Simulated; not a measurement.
The cell is a 4-atom cell of LiBr (P6_3mc) from a materials database; cell and atoms were relaxed with r2SCAN. The symmetry is P6_3mc (No. 186, hexagonal); a = 4.157 Å, c = 6.689 Å in the conventional setting, 25.03 Å³ an atom. Around Li lie 4 Br at 2.53–2.54 Å; around Br lie 4 Li at 2.53–2.54 Å.

The questions ask for values computed with an electronic-structure code on this geometry. Calculated for a static, non-magnetic cell.

Question: What gap does PBE give, and where are the band edges?

Answer: With PBE the gap is 4.98 eV and direct, at Γ.

Question: How does the gap change from PBE to PBE0 (6×6×4)?

Answer: PBE0 gives a direct gap of 6.85 eV at Γ. The gap differs by +1.87 eV from PBE's.

Question: Estimate the gap with r2SCAN0 on 6×6×4.

Answer: r2SCAN0 gives a direct gap of 7.20 eV at Γ. The gap differs by +2.22 eV from PBE's.

Question: What does G0W0@PBE with 298 empty bands, a screening cutoff of 120 eV and a 6×6×2 mesh give?

Answer: 7.39 eV (PBE's gap over the path plus the quasiparticle shift read on the mesh). The quasiparticle gap on this mesh is 7.39 eV (direct at Γ), against 4.98 eV from PBE: +2.41 eV. Renormalisation factors Z lie between 0.80 and 0.85. The G0W0 figures hold for the stated bands, cutoff and mesh and aren't extrapolated.

Question: What are ε∞ and the Born charges with r2SCAN?

Answer: ε∞: 2.64 along x and y, 2.67 along z. Born charges, averaged over directions: Li +1.03, Br -1.03 e.

Question: What fraction of exact exchange does the dielectric-dependent hybrid take (1/ε∞ of PBE, averaged over directions)?

Answer: 0.361.

Question: Relaxed again with PBEsol, is the cell stable at the zone centre, and where do its optical modes lie?

Answer: The zone-centre optical frequencies run from 42 to 337 cm⁻¹, none imaginary (the rest of the zone wasn't tested). With the long-range field the highest mode reaches 380 cm⁻¹.

Spin-orbit coupling is left out.

The meshes of the hybrids are coarse, so their gaps aren't converged to the digits shown.

Timing: 11 timed runs behind this took 8.1 s to 6.3 min of wall time each (median 63 s), on 2 threads of Arm Neoverse N1. For example: PBE relaxation (4 atoms), 8.1 s; PBEsol relaxation (4 atoms), 8.5 s; PBE band structure (4 atoms), 14 s; PBEsol phonon run, 63 s; PBE0 single point (4 atoms), 2.7 min; r2SCAN0 single point (4 atoms), 3.6 min. Launch command: `dft run input.yaml --threads 2 --pin off --max-ram 2211MiB --backend cpu --events-out ev --progress --plain --runs-dir out`. The times give a sense of scale, and aren't a controlled comparison. The hosts were shared, and the program was a development build.
